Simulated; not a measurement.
## KMg3AlGe3O10F2 — ²⁵Mg NMR of the central transition

Cell: a Materials Project structure (computed, not necessarily an observed phase), taken as it stands.

```xyz
20
Lattice="5.4657 0.0000 0.0000 2.7320 4.7352 0.0000 0.8792 1.5739 10.5214" Properties=species:S:1:pos:R:3 pbc="T T T"
K     2.2471    3.9423   10.2757
Mg    5.8765    3.9556    5.3575
Mg    3.1639    2.3311    5.3550
Mg    0.4737    0.8147    5.3546
Al    4.9852    5.5172    8.1215
Ge    4.9821    2.3629    8.1701
Ge    4.0971    0.7874    2.4310
Ge    4.0920    3.9387    2.4291
O     3.3701    1.9957    8.7552
O     5.4730    3.9419    8.7556
O     5.6719    4.3661    1.7255
O     3.6689    2.3622    1.7151
O     4.9961    5.5139    6.3437
O     4.9795    2.3651    6.3617
O     4.1001    0.7968    4.1755
O     4.0850    3.9296    4.1739
O     3.3741    5.8832    8.7473
O     0.2088    0.3638    1.7193
F     2.2683    3.9574    6.2001
F     6.7969    2.3847    4.3067
```

Sites (sets of like atoms) are named by element and the number of their first atom in this list.

Computed with an electronic-structure code: DFT, r2SCAN, plane waves and PAW, scalar-relativistic, 500 eV cutoff, Γ-centred 5×5×2 k-points, Fermi–Dirac smearing 0.02 eV.

²⁵Mg has I = 5/2 and Q = 199.4 mb (Pyykkö 2018); at 16.4 T its Larmor frequency is ν₀ = 42.8 MHz. Only the quadrupole interaction is simulated: positions count from each site's isotropic chemical shift, and J coupling is left out, as are shift anisotropy and dipolar coupling, which fast spinning averages.

Q: Simulate the second-order pattern (fast magic-angle spinning, Gaussian broadening 0.2 kHz) of site Mg2 (2 F at 2.04–2.10 Å, 4 O at 2.04–2.19 Å).

A: The calculation gives C_Q = 5.16 MHz and η = 0.70, so ν_Q = 0.775 MHz and the centre of gravity lies at -102 ppm (-4.35 kHz).

```csv
offset (kHz),height
-10.65,0
-10.29,0
-9.93,7
-9.57,8
-9.21,8
-8.86,13
-8.50,20
-8.14,21
-7.78,23
-7.42,24
-7.06,26
-6.70,28
-6.34,30
-5.98,34
-5.62,58
-5.26,100
-4.90,74
-4.54,69
-4.18,74
-3.82,86
-3.46,63
-3.10,53
-2.74,47
-2.38,43
-2.02,40
-1.66,37
-1.30,35
-0.94,33
-0.58,31
-0.22,23
0.14,1
0.50,0
```

At this cell the principal stresses reach 5 GPa in size with r2SCAN, which can matter for small gradients. The largest force is 0.5 eV/Å, so the atoms aren't at the calculated equilibrium and relaxing them would move these values.

The run took 3.7 min of wall time (3.7 min of CPU time) and 1.3 GiB at its peak, on 1 thread of Arm Neoverse V1 (aarch64; 8 cores open to the job, memory cap 2.5 GiB, no GPU), a shared host with a load of 0.5 a core.
